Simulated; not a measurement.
# Relaxation: CsGeI$_{3}$

The command:

```bash
dft run input.yaml --threads 2 --pin off --max-ram 3584MiB --backend cpu --events-out ev --progress --plain --runs-dir out
```

input.yaml:

```yaml
crystal:
  lattice:
    - [4.203434, 2.426849, 3.557193]
    - [-4.203434, 2.426849, 3.557193]
    - [0.0, -4.853708, 3.557193]
  atoms:
    - { symbol: I, position: [0.50693, 0.99874, 0.50693] }
    - { symbol: I, position: [0.50693, 0.50693, 0.99874] }
    - { symbol: I, position: [0.99874, 0.50693, 0.50693] }
    - { symbol: Cs, position: [0.01, 0.01, 0.01] }
    - { symbol: Ge, position: [0.53943, 0.53943, 0.53943] }
  symmetry: { tolerance: 0.0003 }
kpoints:
  mp_grid: { grid: [4, 4, 4], shift: [0, 0, 0] }
magnetization:
  spin_polarized: false
scf:
  occupations: { method: fermi_dirac }
  lower_state_search: "off"
hamiltonian:
  pseudopotentials: { kind: paw }
  xc: pbe
basis:
  ecutwfc: 420
  fft_grid_basis: typed
relax:
  max_steps: 40
output:
  forces: true
  stress: true
  eigenvalues: true
  bader: true
  populations: true
  elf: true
  write_potential: true
  volumetric_format: npy
  dos:
    e_range: [-12, 8]
    de: 0.05
    projected: { site_lists: { Cs: [Cs], Ge: [Ge], I: [I] } }
  write_density: true
checkpoint:
  read: saved_state
```

Origin of the cell: a database entry, scaled a little.

The smearing width isn't typed, so it takes its default of 0.1 eV.

The saved state is a converged single point of the same cell.

Steps:

```
step  ΔF (meV/atom)  max force component (eV/Å)  SCF iterations  step was
   1            0.0                       0.073               6  accepted
   2           -0.8                       0.012               6  accepted
   3           -0.9                       0.004               5  accepted
```

Step 1, with forces in eV/Å:

```xyz
5
Lattice="4.203 2.427 3.557 -4.203 2.427 3.557 0.000 -4.854 3.557" Properties=species:S:1:pos:R:3:forces:R:3 pbc="T T T" step=1
I    -2.067    1.194    7.159   -0.063    0.036   -0.005
I     0.000   -2.387    7.159    0.000   -0.073   -0.005
I     2.067    1.194    7.159    0.063    0.036   -0.005
Cs    0.000    0.000    0.107    0.000    0.000    0.001
Ge    0.000    0.000    5.757    0.000    0.000    0.014
```

Step 3, with forces in eV/Å:

```xyz
5
Lattice="4.203 2.427 3.557 -4.203 2.427 3.557 0.000 -4.854 3.557" Properties=species:S:1:pos:R:3:forces:R:3 pbc="T T T" step=3
I    -2.099    1.212    7.153    0.001   -0.001   -0.002
I     0.000   -2.424    7.153    0.000    0.001   -0.002
I     2.099    1.212    7.153   -0.001   -0.001   -0.002
Cs    0.000    0.000    0.091    0.000    0.000    0.002
Ge    0.000    0.000    5.792    0.000    0.000    0.004
```

```yaml
Free_energy_lowered_by: 0.9 meV/atom
Final_pressure: 0.68 GPa
Relaxation_steps_listed: 3
Formation_energy_elements_under_the_same_functional_gases_as_molecules_uncorrected: -0.841 eV/atom
Gap_on_the_mesh: 0.92 eV
```

Caveats: no spin-orbit coupling, though heavy elements are present; the SCF threshold is looser than advised for a stress; the relaxation held the start's symmetry, so the end may be a saddle point.

It ran for 33 s on 2 threads of Arm Neoverse V2, on a shared host, peak memory 0.53 GiB, from a saved density.
